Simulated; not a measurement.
**Relaxation: KNbO3**

Run with:

```bash
dft run input.yaml --threads 2 --pin off --max-ram 3584MiB --backend cpu --events-out ev --progress --plain --runs-dir out
```

input.yaml:

```yaml
crystal:
  lattice:
    - [-2.846203, 0.0, 2.857694]
    - [0.0, -3.967798, 0.0]
    - [2.846203, 0.0, 2.857694]
  atoms:
    - { symbol: Nb, position: [0.0, 0.0, 0.0] }
    - { symbol: K, position: [0.517, 0.5, 0.517] }
    - { symbol: O, position: [0.021, 0.5, 0.021] }
    - { symbol: O, position: [0.031, 0.0, 0.539] }
    - { symbol: O, position: [0.539, 0.0, 0.031] }
  symmetry: { tolerance: 0.0003 }
kpoints:
  mp_grid: { grid: [6, 6, 6], shift: [0, 0, 0] }
magnetization:
  spin_polarized: false
scf:
  occupations: { method: fermi_dirac }
  lower_state_search: "off"
hamiltonian:
  pseudopotentials: { kind: paw }
  xc: r2scan
basis:
  ecutwfc: 500
  fft_grid_basis: typed
relax:
  max_steps: 40
  cell: { p_target: 0.0 }
  f_tol: 0.03
output:
  forces: true
  stress: true
  eigenvalues: true
  bader: true
  populations: true
  elf: true
  write_potential: true
  volumetric_format: npy
  dos:
    e_range: [-12, 8]
    de: 0.05
    projected: { site_lists: { K: [K], Nb: [Nb], O: [O] } }
  write_density: true
checkpoint:
  read: saved_state
```

Origin of the cell: a database entry, scaled a little.

The smearing width isn't typed, so it takes its default of 0.1 eV.

The saved state is a converged single point of the same cell.

Steps («new basis» is an SCF on plane waves selected anew at the same cell):

```
step  ΔF (meV/atom)  max force component (eV/Å)  P (GPa)  volume (Å³)  SCF iterations   step was
   1            0.0                       0.506     2.29        64.54               6   accepted
   2           -5.4                       0.071    -0.30        65.07               6   accepted
   3           -5.7                       0.038    -0.09        65.03               6   accepted
   4           -5.7                       0.030     0.07        64.97               6   accepted
   5           -5.7                       0.032    -0.01        65.01               6   accepted
   6           -5.7                       0.005     0.05        65.03               5   accepted
   7           -5.7                       0.000     0.00        65.07               4   accepted
   8           -5.8                       0.000     0.00        65.07               6  new basis
```

Before:

Space group Amm2 (No. 38); the run's cell has a = 4.033 Å, b = 3.968 Å, c = 4.033 Å, α = 90.00°, β = 89.77°, γ = 90.00°. Shortest distances: Nb–O 1.86 Å, O–O 2.78 Å, K–O 2.79 Å, K–Nb 3.40 Å.

After:

Space group Amm2 (No. 38); the run's cell has a = 4.051 Å, b = 3.966 Å, c = 4.051 Å, α = 90.00°, β = 89.73°, γ = 90.00°. Shortest distances: Nb–O 1.87 Å, K–O 2.74 Å, O–O 2.82 Å, K–Nb 3.42 Å.

```yaml
crystal:
  lattice:
    - [-2.85750, 0.00000, 2.87093]
    - [0.00000, -3.96619, 0.00000]
    - [2.85750, 0.00000, 2.87093]
  atoms:
    - { symbol: Nb, position: [0.99732, 0.00000, 0.99732] }
    - { symbol: K, position: [0.51190, 0.50000, 0.51190] }
    - { symbol: O, position: [0.03434, 0.50000, 0.03434] }
    - { symbol: O, position: [0.02862, 0.00000, 0.53581] }
    - { symbol: O, position: [0.53581, 0.00000, 0.02862] }
```

| Quantity | Value |
| --- | --- |
| Free energy lowered by | 5.8 meV/atom |
| Volume change | 0.82 % |
| Final pressure | 0.00 GPa |
| Relaxation steps listed | 8 |
| Gap on the mesh | 2.50 eV |

Caveats: the relaxation held the start's symmetry, so the end may be a saddle point.

Time: 190 s of wall time on 2 CPU thread(s) of a shared host, from a saved density.
